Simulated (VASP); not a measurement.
# BN: vacuum levels of a slab or layer

BN, sheet, 2 atoms in the cell. RPBE; PAW potentials B, N (PBE set).

Vacuum (Å): 25; k-point spacing in the plane (1/Å): 0.13; Dipole correction: yes; Starting cell: layer relaxed first with the same functional.

## Input

INCAR:
```
PREC = Accurate ; ENCUT = 725
EDIFF = 1E-8 ; ISMEAR = 0
SIGMA = 0.05 ; LREAL = F
LASPH = T ; ALGO = Normal
NELM = 120 ; LWAVE = F
LCHARG = F ; GGA = RP
KPAR = 4 ; LVHAR = T
LVACPOTAV = T ; LDIPOL = T
IDIPOL = 3 ; DIPOL = 0.5 0.5 0.5
AMIN = 0.01
```

KPOINTS:
```
Automatic mesh
0
Gamma
  39 23 1
  0 0 0
```

POSCAR:
```
BN
1.0
    2.5247149007      0.0000000000      0.0000000000
    3.7870723513      2.1864672414      0.0000000000
    0.0000000000      0.0000000000     25.0003132598
B N
1 1
Direct
    0.0000000000      0.0000000000      0.5000062651
    1.0000000000      0.6666666667      0.4999937349
```

Commands:
```
cat potpaw_PBE.64/B/POTCAR potpaw_PBE.64/N/POTCAR > POTCAR
mpirun -np 4 vasp_std > vasp.out
```

## Result

- Ionisation potential, upper and lower face (eV): 5.72, 5.72
- Electron affinity, upper and lower face (eV): 1.14, 1.14
- Gap on the mesh (eV): 4.58

Ionisation potential: 5.72 eV on both faces.

Electron affinity: 1.14 eV on both faces.

Limits: Band edges are those on the mesh, and even and odd meshes hold different points.

VASP 6.6.1 took 360 s on 4 cores (Intel Xeon 6975P-C (Granite Rapids)), a shared host.
